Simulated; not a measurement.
Level of theory: DFT PBE, scalar-relativistic, plane waves, PAW. Settings: cutoff 420 eV, Γ-centred meshes no coarser than 0.19 Å⁻¹ for metals and 0.3 Å⁻¹ for insulators (2π included), Gaussian smearing.

All energies are static (0 K, no zero-point motion). Only the structures computed here compete, so a lower one can exist. For metals, differences of a few meV/atom aren't resolved. Spin–orbit coupling is left out. No run is spin-polarised.

6 distinct structures were compared, and 4 of them are shown here.

Q: Order these relaxed structures of Mg3Au by energy, lowest first, with the energy over the lowest of them.
A.

```
Mg Au
1.0
     5.40127    0.00000    0.00000
     0.00000    5.40127    0.00000
     0.00000    0.00000    5.40127
Mg Au
6 2
Direct
  0.00000 0.50000 0.25000
  0.00000 0.50000 0.75000
  0.25000 0.00000 0.50000
  0.75000 0.00000 0.50000
  0.50000 0.75000 0.00000
  0.50000 0.25000 0.00000
  0.00000 0.00000 0.00000
  0.50000 0.50000 0.50000
```

B.

```
Mg Au
1.0
     4.26715    0.00000    0.00000
     0.00000    4.26715    0.00000
     0.00000    0.00000    4.26715
Mg Au
3 1
Direct
  0.00000 0.50000 0.50000
  0.50000 0.00000 0.50000
  0.50000 0.50000 0.00000
  0.00000 0.00000 0.00000
```

C.

```
Mg Au
1.0
     8.12367    0.00000    0.00000
    -4.06184    7.03531    0.00000
     0.00000    0.00000    8.55972
Mg Au
18 6
Direct
  0.37505 0.00000 0.92585
  0.37505 0.37505 0.42584
  0.00000 0.62495 0.42584
  0.00000 0.37505 0.92585
  0.62495 0.62495 0.92585
  0.62495 0.00000 0.42584
  0.00000 0.00000 0.32389
  0.00000 0.00000 0.82389
  0.33333 0.66667 0.20719
  0.66667 0.33333 0.70719
  0.33333 0.66667 0.70719
  0.66667 0.33333 0.20719
  0.71853 0.00000 0.08203
  0.71853 0.71853 0.58203
  0.00000 0.28147 0.58203
  0.00000 0.71853 0.08203
  0.28147 0.28147 0.08203
  0.28147 0.00000 0.58203
  0.32835 0.00000 0.25397
  0.32835 0.32835 0.75397
  0.00000 0.67165 0.75397
  0.00000 0.32835 0.25397
  0.67165 0.67165 0.25397
  0.67165 0.00000 0.75397
```

D.

```
Mg Au
1.0
    -2.19556    2.19556    3.99770
     2.19556   -2.19556    3.99770
     2.19556    2.19556   -3.99770
Mg Au
3 1
Direct
  0.50000 0.50000 0.00000
  0.25000 0.75000 0.50000
  0.75000 0.25000 0.50000
  0.00000 0.00000 0.00000
```

A: C (0 meV/atom), B (77 meV/atom), D (92 meV/atom), A (122 meV/atom).

Timing: 8 of the runs behind this (PBE cell relaxation) needed 13 s to 5.9 min of wall time each (median 43 s), on 1 to 4 threads of various Arm Neoverse and Intel Xeon processors (where recorded). Launch command of the longest: `dft run input.yaml --threads 4 --pin off --max-ram 10240MiB --backend cpu --events-out ev --progress --plain --runs-dir out`. Some hosts were shared with other jobs. The program was a development build.
